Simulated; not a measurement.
**Al2ZnSe4: a short molecular-dynamics run**

A trajectory of Al2ZnSe4, a database structure with 7 atoms that was not relaxed first: 40 steps of 1 fs under a Nosé-Hoover thermostat at 100 K.

All numbers below are computed with an electronic-structure code (DFT PBE, plane waves, PAW, scalar-relativistic, no spin polarisation).

The cell holds 7 atoms (Al2Se4Zn): a = 5.566 Å, b = 5.566 Å, c = 6.774 Å, α = 65.74°, β = 65.74°, γ = 90.00°.

As a file:

```xyz
7
Lattice="0.0000 5.5664 0.0000 5.5664 0.0000 0.0000 2.7832 2.7832 -5.5128" Properties=species:S:1:pos:R:3 pbc="T T T"
Zn    0.0000    0.0000    0.0000
Al    2.7832    5.5664   -2.7564
Se    4.2304    4.1748   -4.0794
Se    1.3916    4.1191   -1.4333
Se    6.9023    6.9580   -4.0794
Se    4.1748    1.4473   -1.4333
Al    2.7832    2.7832    0.0000
```

The structure above is the start of the run; the results belong to its end.

| quantity | value |
| --- | --- |
| length | 40 steps of 1 fs |
| temperature, first and last step | 100 and 89 K |
| temperature, second half | mean 72 K, from 63 to 89 K |
| potential energy, second half | +3 meV/atom from the start |
| largest change of the conserved energy | 0.01 meV/atom |
| mean square displacement, second half | Al 0.003, Se 0.002, Zn 0.000 Å² |

In words: Against a set 100 K the second half averages 72 K, going from 66 to 89 K over that half; 3 meV/atom has gone into potential energy, and a thermostat that acts over some 100 fs has not made it up in 40 fs. The conserved energy strays from its start by at most 0.01 meV/atom, under 0.1 % of the mean kinetic energy, which is good for a step of 1 fs. No atom gets farther than 0.08 Å from its start, with the drift of the whole removed, against a typical distance of 2.4 Å between sites at the start. 40 fs on 7 atoms is far too short and small for converged averages.

**Question.** Which input and command would start the first run of this session?

A: The one that was run. It is one of several that fit.

Contents of input.yaml:

```yaml
crystal:
  lattice:
    - [0.0, 5.566367, 2.5e-07]
    - [5.566367, 0.0, 2.5e-07]
    - [2.78318375, 2.78318375, -5.51275675]
  atoms:
    - { symbol: Zn, position: [0.0, 0.0, 0.0] }
    - { symbol: Al, position: [0.75, 0.25, 0.5] }
    - { symbol: Se, position: [0.38, 0.39, 0.74] }
    - { symbol: Se, position: [0.61, 0.12, 0.26] }
    - { symbol: Se, position: [0.88, 0.87, 0.74] }
    - { symbol: Se, position: [0.13, 0.62, 0.26] }
    - { symbol: Al, position: [0.5, 0.5, 0.0] }
kpoints:
  mp_grid: { grid: [3, 3, 3] }
magnetization:
  spin_polarized: false
scf:
  occupations: { method: fermi_dirac, width: 0.05 }
hamiltonian:
  pseudopotentials: { kind: paw }
  xc: pbe
basis:
  ecutwfc: 420
md:
  timestep: 1.0
  n_steps: 40
  ensemble: nvt_nose_hoover
  temperature: 100.0
  initial_velocities: maxwell_boltzmann
  seed: 65161
```

Run with:

```sh
dft run input.yaml --threads 2 --pin off --max-ram 2560MiB --backend cpu --events-out ev --progress --plain --runs-dir out
```

Time and hardware: the run behind this (7 atoms in its input) took 3.3 min (wall time) on 2 threads of Arm Neoverse N1, with a peak memory of 0.57 GiB. The host was shared with other jobs. The program was a development build.
